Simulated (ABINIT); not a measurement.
## InTe in ABINIT: the effect of functional

InTe:

```
Te In
1.0
     3.88236    0.00000    0.00000
     0.00000    3.88236    0.00000
     0.00000    0.00000    3.88236
Te In
1 1
Direct
  0.50000 0.50000 0.50000
  0.00000 0.00000 0.00000
```

The cell comes from a database or a generator and needn't be the stable form of this composition.

Alike in all runs:

```yaml
Program: ABINIT 10.8.3 (patched build)
Task: single point
Potentials_or_basis: JTH PAW PBE v2.0
Cutoff: 707 eV
k_mesh: 7 × 7 × 7
Occupations: fermi-dirac, width 0.05 eV
Spin: no spin polarisation
```

```tsv
functional	pressure (GPa)
PBE	-0.2
LDA	?
PBEsol	-2.9
RPBE	1.2
BLYP	4.2
AM05	-2.8
revPBE	0.8
PW91	-0.1
WC	-2.7
```

Task: What does the run with functional LDA give?

Result: Pressure -4.0 GPa.

Caveats: the PAW data sets were made with another functional, which shifts forces and pressure a little (some runs).

Cost: 9 timed runs behind this (inputs of 2 atoms) took 27 to 35 s of wall time each (median 33 s), on one thread of Arm Neoverse N1. Among them: LDA single point, 27 s; BLYP single point, 35 s. This isn't a like-for-like benchmark. The hosts were shared with other jobs, which can slow a run.
